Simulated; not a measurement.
Runs of the program on MgTl. The structure is cubic, space group Pm-3m (No. 221). Conventional cell: a = 3.628 Å, b = 3.628 Å, c = 3.628 Å, α = 90.00°, β = 90.00°, γ = 90.00°. Around Tl (site symmetry m-3m) lie 8 Mg at 3.14 Å. Mg (site symmetry m-3m) is surrounded by 8 Tl at 3.14 Å.

```csv
level,cutoff (eV),gap on the mesh (eV),pressure (GPa),relaxed volume (Å³/atom)
LDA,420,none,0.0,(b)
r2SCAN,500,none,0.0,23.67
BLYP,420,none,0.0,27.21
RPBE,420,none,0.0,25.78
revPBE,420,none,0.0,(a)
PBEsol,420,none,0.0,23.39
```

Alike in all rows: task relaxation of cell and atoms; potentials or basis built-in PAW; no spin polarisation; cell relaxed; k mesh 7 × 7 × 7; smearing fermi-dirac 0.05 eV.

Task: Fill in the values left out.

Result: (a) 25.45; (b) 22.38.

Caveats: the plane-wave basis is chosen anew once the cell has moved, so the energies of steps on either side of that aren't comparable; the PAW data sets come from PBE, with cores solved anew for the run's functional, which leaves a small shift of forces and pressure.

A k mesh can miss the band edges, and the runs leave out spin-orbit coupling on Tl.

A gap of «none» marks a metal or a gap under the smearing width.

Runs at the PBE level aren't shown here.

Wall time of the runs with 2 atoms in the input: PBEsol cell relaxation, 2.5 s; LDA cell relaxation, 2.7 s; revPBE cell relaxation, 3.2 s; RPBE cell relaxation, 3.7 s; BLYP cell relaxation, 4.4 s; r2SCAN cell relaxation, 5.5 s. They ran on 2 threads of Arm Neoverse V1. This isn't a like-for-like benchmark. The hosts were shared with other jobs. The program was a development build.
